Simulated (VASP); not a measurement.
Input of a VASP 6.6.1 run:

INCAR

```
  PREC = Accurate
  ENCUT = 520
  EDIFF = 1E-6
  ISMEAR = 0
  SIGMA = 0.1
  LREAL = False
  LASPH = True
  NELM = 100
  ALGO = Normal
  ISIF = 2
  LWAVE = False
  LCHARG = False
  GGA = PE
  IVDW = 12
  NBANDS = 21
```

File KPOINTS:

```
Automatic mesh
0
Gamma
  6 6 4
```

The input POSCAR:

```
CdH2O2
1.0
    3.5155259648      0.0000000000      0.0000000000
   -1.7577629824      3.0445347931      0.0000000000
    0.0000000000      0.0000000000      4.6429792900
Cd H O
1 2 2
Direct
    0.0000000000      0.0000000000      0.0000000000
    0.6666666700      0.3333333300      0.5509607200
    0.3333333300      0.6666666700      0.4490392800
    0.6666666700      0.3333333300      0.7593720000
    0.3333333300      0.6666666700      0.2406280000
```

Potentials or basis: VASP PAW PBE potentials, release 64 (Cd, H, O).

Command:

```bash
$ cat potpaw_PBE.64/Cd/POTCAR potpaw_PBE.64/H/POTCAR potpaw_PBE.64/O/POTCAR > POTCAR
$ mpirun -np 1 vasp_std > vasp.out
```

Estimate the pressure.

2.1 GPa.

What does it give for the largest force?

0.372 eV/Å.

Estimate the dispersion energy per atom.

-0.131 eV.

Estimate the band gap on the k mesh.

1.75 eV, indirect (least direct gap 2.09 eV).

Forces in eV/Å, atoms in the order of the input:
```
Cd   0.000  0.000  0.000
H    0.000  0.000 -0.372
H    0.000  0.000  0.372
O    0.000  0.000  0.276
O    0.000  0.000 -0.276
```

A k mesh can miss the band edges.

Cost: the PBE+D3(BJ) single point behind this (5 atoms in its input) took 13 s of wall time on one MPI rank of Intel Xeon Platinum 8559C (Emerald Rapids). The host was shared with other jobs, which can slow a run.
